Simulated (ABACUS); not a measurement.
# CsH: equation of state with PBEsol

Crystal: CsH.

```xyz
2
Lattice="0.0000 3.1880 3.1880 3.1880 0.0000 3.1880 3.1880 3.1880 0.0000" Properties=species:S:1:pos:R:3 pbc="T T T"
Cs    0.0000    0.0000    0.0000
H     3.1880    3.1880    3.1880
```

* Program: ABACUS 3.10.1
* Task: equation of state
* Functional: PBEsol
* Potentials or basis: PseudoDojo NC SR 0.4.1 PBEsol standard
* Cutoff: 993 eV
* Density cutoff: 3973 eV
* Basis: plane waves
* k mesh: 7 × 7 × 7
* Occupations: fermi-dirac, width 0.05 eV
* Spin: no spin polarisation

| Item | Value |
| --- | --- |
| Equilibrium volume | 30.53 Å³/atom (rough: see the caveat) |
| Bulk modulus | 10.1 GPa (rough) |

Energy against volume, from the lowest point:
```tsv
volume (Å³/atom)	energy (meV/atom)
30.457	0.00
31.105	0.33
31.753	1.45
32.401	3.30
33.049	5.79
33.697	8.86
34.345	12.47
```

All runs of the series together: 32 s on 4 threads of Intel(R) Xeon(R) Platinum 8488C (Sapphire Rapids), on a shared host.

Caveat: the minimum lies near or beyond the end of the volumes run. The run has no spin-orbit coupling, so splittings on Cs are missing.
